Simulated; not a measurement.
A run of the program:

Contents of input.yaml:

```yaml
crystal:
  lattice:
    - [0.0, 3.218, 3.218]
    - [3.218, 0.0, 3.218]
    - [3.218, 3.218, 0.0]
  atoms:
    - { symbol: La, position: [0.0, 0.0, 0.0] }
    - { symbol: Te, position: [0.5, 0.5, 0.5] }
kpoints:
  mp_grid: { grid: [7, 7, 7] }
scf:
  occupations: { method: fermi_dirac, width: 0.05 }
hamiltonian:
  xc: rpbe
  pseudopotentials: { kind: all_electron, lapw: { basis_error: 0.001 } }
output:
  forces: true
  stress: true
relax:
  f_tol: 0.02
  max_steps: 60
  cell: {}
```

Potentials or basis: all-electron LAPW, scalar-relativistic.

The run is started by

```sh
$ dft run input.yaml --threads 2 --pin off --max-ram 6144MiB --backend cpu --events-out ev --progress --plain --runs-dir out
```

Hardware: 2 threads of Arm Neoverse V1, on a shared host.

**Question.** Estimate the wall time of this run.

**Answer.** Run time: 15 s on 2 threads of Arm Neoverse V1, with other jobs on the host, peak memory 0.3 GiB. Counts: scf iterations 29, plane waves 339, k points 20, bands 32, ion steps 5.
